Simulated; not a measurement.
Co:

```xyz
2
Lattice="2.4720 0.0000 0.0000 -1.2360 2.1408 0.0000 0.0000 0.0000 4.0211" Properties=species:S:1:pos:R:3 pbc="T T T"
Co    1.2360    0.7136    3.0159
Co    0.0000    1.4272    1.0053
```

Base run:

| Quantity | Value |
| --- | --- |
| Program | unnamed code |
| Functional | PBE |
| Potentials or basis | built-in PAW |
| Cutoff | 420 eV (not typed: the program's choice for these potentials) |
| k mesh | 10 × 10 × 6 |
| Occupations | fermi-dirac, width 0.05 eV |
| Spin | collinear spin, ferromagnetic start |
| Starting moments | [1.5, 1.5] μB |
| Fixed moment | 3 μB |

Its results: pressure 3.0 GPa; site moments Co +1.58 μB.

Task: After a change of settings the same cell gave: pressure 120.6 GPa; site moments Co +3.52 μB. Which change was it?
A. fixed moment from 3 μB to 8 μB; moments at the start from [1.5, 1.5] to [4.0, 4.0]
B. fixed moment from 3 μB to 5 μB; moments at the start from [1.5, 1.5] to [2.5, 2.5]
C. fixed moment from 3 μB to 1 μB; moments at the start from [1.5, 1.5] to [0.5, 0.5]
D. fixed moment from 3 μB to 2 μB; moments at the start from [1.5, 1.5] to [1.0, 1.0]

Result: A.

Caveats: the total moment is fixed, so each spin has its own Fermi level; the thresholds are loose for stress; the pressure on the cell as given is tens of GPa (some runs).

Time and hardware: 7 timed runs behind this (PBE single point; inputs of 2 atoms) took 2.1 to 3.3 s of wall time each (median 2.3 s), on 2 threads of Arm Neoverse V1. Launch command: `dft run input.yaml --threads 2 --pin off --max-ram 5632MiB --backend cpu --events-out ev --progress --plain --runs-dir out`. The hosts were shared, so the times are rough. The program was a development build.
